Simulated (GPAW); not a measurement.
Runs of GPAW 26.7.0 on ZnSnO3. It takes space group R3c (No. 161, trigonal). Conventional cell: a = 5.351 Å, b = 5.351 Å, c = 14.224 Å, α = 90.00°, β = 90.00°, γ = 120.00°. Sn (site symmetry 3) is surrounded by 6 O at 2.07 to 2.13 Å. Zn (site symmetry 3) is surrounded by 3 O at 2.03 Å. O (site symmetry 1) is surrounded by 1 Zn at 2.03 Å and 2 Sn at 2.07 to 2.13 Å. The cell comes from a database or a generator and needn't be the stable form of this composition.

| task | level | potentials or basis | k mesh | band path | band points | ranks | gap on the mesh (eV) | pressure (GPa) | largest force (eV/Å) |
| --- | --- | --- | --- | --- | --- | --- | --- | --- | --- |
| band structure | PBEsol | PAW data sets generated in the run's folder for this functional, pw | 4 × 4 × 4 | GLB1,BZGX,QFP1Z,LP | 100 | - | (a) | -8.0 | (b) |
| band structure | LDA | the program's PAW data sets (release 1.2.1) made for this functional, pw | 4 × 4 × 4 | GLB1,BZGX,QFP1Z,LP | 100 | - | 0.99 | -13.9 | 0.11 |
| band structure | PBE | GPAW PAW data sets (gpaw-data 1.2.1), pw | 4 × 4 × 4 | GLB1,BZGX,QFP1Z,LP | 100 | - | 1.08 | -1.7 | 0.04 |
| single point | PBE | GPAW PAW data sets (gpaw-data 1.2.1), pw | 6 × 6 × 6 | - | - | - | 1.08 | -1.7 | 0.04 |

Alike in all rows: no spin polarisation; cell as given; cutoff (eV) 800; smearing fermi-dirac 0.05 eV.

Task: Estimate the missing entries.

Result: (a) 1.00; (b) 0.08.

Caveats: spin-orbit coupling is left out, which moves the levels of the heavy elements.

A k mesh can miss the band edges, and the runs leave out spin-orbit coupling on Sn.

Wall-clock times with 10 atoms in the input: PBE single point, 11 min; PBEsol band structure, 23 min; LDA band structure, 23 min; PBE band structure, 24 min. They ran on one thread of Intel Xeon at 2.7 GHz. This isn't a like-for-like benchmark. The hosts were shared, so the times are rough.
